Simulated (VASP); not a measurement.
Input of a VASP 6.6.1 run:

INCAR

```
ALGO     = Normal         # electronic algorithm
EDIFF    = 1E-6           # SCF threshold, eV
EDIFFG   = -0.01          # ionic threshold
ENCUT    = 600            # plane-wave cutoff, eV
IBRION   = 2              # ionic algorithm
ISIF     = 3              # what is computed and relaxed
ISMEAR   = 0              # smearing method
LASPH    = True           # aspherical terms in the spheres
LCHARG   = False          # write CHGCAR
LMIXTAU  = True         
LREAL    = False          # projectors in reciprocal space
LWAVE    = False          # write WAVECAR
METAGGA  = R2SCAN         # meta-GGA
NELM     = 80             # most SCF steps
NSW      = 40             # ionic steps
PREC     = Accurate       # precision mode
SIGMA    = 0.05           # smearing width, eV
```

KPOINTS

```
k-points
0
Gamma
  7 7 5
```

Contents of POSCAR:

```
GaN
1.0
    0.2887041900     -2.2910067700     -1.9851557000
    0.0010264000      2.3726594400     -2.0668083800
    4.0957797100     -0.2876777900     -0.2897305900
Ga N
2 2
Direct
    0.4987608700      0.4991234700      0.4985103300
    0.0015957400      0.9982451200      0.0014273900
    0.5006509100      0.4976124800      0.9973276700
    0.9989924700      0.0050189300      0.5027346100
```

Potentials or basis: VASP PAW PBE potentials, release 64 (Ga_d, N).

Run with:

```console
$ cat potpaw_PBE.64/Ga_d/POTCAR potpaw_PBE.64/N/POTCAR > POTCAR
$ mpirun -np 1 vasp_std > vasp.out
```

(1) Predict the relaxed cell.

(2) What does it give for the space group after relaxing (to 0.05 Å)?

(3) Estimate the band gap on the k mesh.

## Answers

(1) a = 2.987 Å, b = 2.988 Å, c = 4.220 Å, α = 89.97°, β = 89.99°, γ = 90.00°.

(2) Fm-3m (No. 225).

(3) 1.16 eV.

Caveat: an odd mesh through Γ misses points on the zone boundary, where band edges often lie.

Time and hardware: the r2SCAN cell relaxation behind this (4 atoms in its input) took 25 min of wall time on one MPI rank of Intel Xeon 6975P-C (Granite Rapids). The host was shared with other jobs.
